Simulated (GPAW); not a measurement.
Runs of GPAW 26.7.0 on SiC (Moissanite 3C). Symmetry: F-43m, No. 216, cubic system. Conventional cell: a = 4.358 Å, b = 4.358 Å, c = 4.358 Å, α = 90.00°, β = 90.00°, γ = 90.00°. Si (site symmetry -43m) has 4 C at 1.89 Å as nearest neighbours. Around C (site symmetry -43m) lie 4 Si at 1.89 Å. 

```tsv
task	level	potentials or basis	k mesh	cutoff (eV)	maxiter	band path	band points	eigensolver	mesh quality	gap on the mesh (eV)	pressure (GPa)
band structure	C09-vdW	GPAW PAW data sets (gpaw-data 1.2.1), pw	10 × 10 × 10	800	150	GXWKGLUWLK,UX	100	-	not flagged	1.33	-
single point	YS-PBE0	GPAW PAW data sets (gpaw-data 1.2.1), pw	5 × 5 × 5	600	60	-	-	-	coarse	(a)	-
band structure	PBEint	PAW data sets generated in the run's folder for this functional, pw	10 × 10 × 10	800	150	GXWKGLUWLK,UX	80	-	not flagged	1.21	(b)
band structure	TPSS	GPAW PAW data sets (gpaw-data 1.2.1), pw	10 × 10 × 10	800	150	GXWKGLUWLK,UX	80	davidson	not flagged	1.32	2.7
band structure	LDA	PAW data sets generated in the run's folder for this functional, pw	10 × 10 × 10	800	150	GXWKGLUWLK,UX	100	-	not flagged	(c)	-3.3
```

Alike in all rows: no spin polarisation; cell as given; smearing fermi-dirac 0.05 eV.

Task: Estimate the missing entries.

Result: (a) 3.08; (b) 2.6; (c) 1.31.

Caveats: some runs use coarse meshes; the PAW data sets were made with another functional, which shifts forces and pressure a little (some runs); an odd mesh through Γ misses points on the zone boundary, where band edges often lie (some runs).

Runs at the PBE level aren't shown here.

Wall-clock times with 2 atoms in the input: PBEint band structure, 22 s; LDA band structure, 25 s; C09-vdW band structure, 38 s; TPSS band structure, 1.9 min; YS-PBE0 single point, 25 min. They ran on one thread of Intel Xeon Platinum 8488C (Sapphire Rapids). Each time covers all that its run computed. The hosts were shared, so the times are rough.
